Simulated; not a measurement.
NbIr: all-electron results

```
Nb Ir
1.0
     2.84800    0.00000    0.00000
     0.00000    2.84800    0.00000
     0.00000    0.00000    3.86300
Nb Ir
1 1
Direct
  0.50000 0.50000 0.50000
  0.00000 0.00000 0.00000
```

Atoms are numbered in the order listed.

The geometry is COD entry 2310164, unchecked; take it as a test cell.

No spin–orbit coupling, which matters for the heavy atoms here.

Methods: DFT, LDA, all-electron LAPW, scalar-relativistic; DFT, LDA, PAW with the program's default frozen-core files, scalar-relativistic.

For LAPW: a Γ-centred 14×14×11 k mesh, Fermi–Dirac smearing of 0.08 eV, basis error target 0.25 meV/atom, no spin polarisation. PAW takes a cutoff of 420 eV at this cell (files made with PBE, cores remade for this functional). The runs share mesh, smearing and spin set-up. Values come from LAPW unless marked.

- Pressure at this cell: -6.69 GPa
- Band gap: none: bands cross the Fermi level, a metal
- Stress xx, yy, zz (compression positive): -6.79, -6.79, -6.49 GPa
- Density of states at the Fermi level (0.2 eV bin): 1.56 states/eV per cell
- Löwdin charges (with 0.21 e of the cell spilling out of the atomic basis, so their sizes and signs hang on that basis): Nb1 -0.06, Ir2 0.27 e
- Bader charges (from the PAW run): Nb1 +1.09, Ir2 -1.09 e
- Volume per atom: 15.67 Å³

Timing: of two timed runs behind this (inputs of 2 atoms), the shorter took 12 s of wall time and the longer 65 s, on one thread of AMD EPYC 9R45 (Zen 5). Launch command: `dft run input.yaml --threads 1 --pin off --max-ram 3072MiB --backend cpu --events-out ev --progress --plain --runs-dir out`. The hosts were shared, so the times are rough. The program was a development build.
